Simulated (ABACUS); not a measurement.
## WO3: equation of state with PBE

The system is WO3.

```xyz
4
Lattice="3.8062 0.0000 0.0000 0.0000 3.8062 0.0000 0.0000 0.0000 3.8062" Properties=species:S:1:pos:R:3 pbc="T T T"
W     0.0000    0.0000    0.0000
O     1.9031    0.0000    0.0000
O     0.0000    1.9031    0.0000
O     0.0000    0.0000    1.9031
```

The cell comes from a database or a generator and needn't be the stable form of this composition.

- Program: ABACUS 3.10.1
- Task: equation of state
- Functional: PBE
- Potentials or basis: PseudoDojo NC SR 0.4.1 PBE standard
- Cutoff: 1143 eV
- Density cutoff: 4572 eV
- Basis: plane waves
- k mesh: 7 × 7 × 7
- Occupations: fermi-dirac, width 0.05 eV
- Spin: no spin polarisation

```json
{
 "Equilibrium volume": "13.96 Å³/atom",
 "Bulk modulus": "233 GPa",
 "Pressure derivative of the bulk modulus": "4.5"
}
```

Energy against volume, from the lowest point:
| volume (Å³/atom) | energy (meV/atom) |
| --- | --- |
| 12.958 | 59.84 |
| 13.234 | 30.08 |
| 13.510 | 10.90 |
| 13.785 | 1.20 |
| 14.061 | 0.00 |
| 14.337 | 6.43 |
| 14.612 | 19.69 |

All runs of the series together: 33 s on 4 threads of AMD EPYC 9R45 96-Core Processor (Zen 5), on a shared host.

The run has no spin-orbit coupling, so splittings on W are missing.
